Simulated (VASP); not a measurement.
Here is a VASP 6.6.1 calculation.

Contents of INCAR:

```
PREC     = Accurate       # precision mode
ENCUT    = 400            # plane-wave cutoff, eV
EDIFF    = 1E-6           # SCF threshold, eV
ISMEAR   = 0              # smearing method
SIGMA    = 0.02           # smearing width, eV
LREAL    = F              # projectors in reciprocal space
LASPH    = T              # aspherical terms in the spheres
NELM     = 60             # most SCF steps
ALGO     = Normal         # electronic algorithm
ISIF     = 2              # what is computed and relaxed
LWAVE    = F              # write WAVECAR
LCHARG   = F              # write CHGCAR
GGA      = PE             # functional
NBANDS   = 16             # bands
```

KPOINTS

```
regular mesh
0
Gamma
  5 5 4
```

File POSCAR:

```
TiS
1.0
    3.2671707815      0.0000000000      0.0000000000
   -1.6335853908      2.8294528953      0.0000000000
    0.0000000000      0.0000000000      3.2170621100
Ti S
1 1
Direct
    0.6666666667      0.3333333333      0.0000000000
    0.0000000000      0.0000000000      0.5000000000
```

Potentials or basis: VASP PAW PBE potentials, release 64 (Ti_sv_GW, S_GW).

Launch:

```bash
$ cat potpaw_PBE.64/Ti_sv_GW/POTCAR potpaw_PBE.64/S_GW/POTCAR > POTCAR
$ mpirun -np 1 vasp_std > vasp.out
```

Estimate the band gap on the k mesh.

none (metal or under the smearing width).

Caveat: the k mesh is coarse (spacing up to 0.49 Å⁻¹), so the values aren't converged.

The PBE single point behind this (2 atoms in its input) took 4.8 s on one MPI rank of Intel Xeon 6975P-C (Granite Rapids). The host was shared with other jobs, which can slow a run.
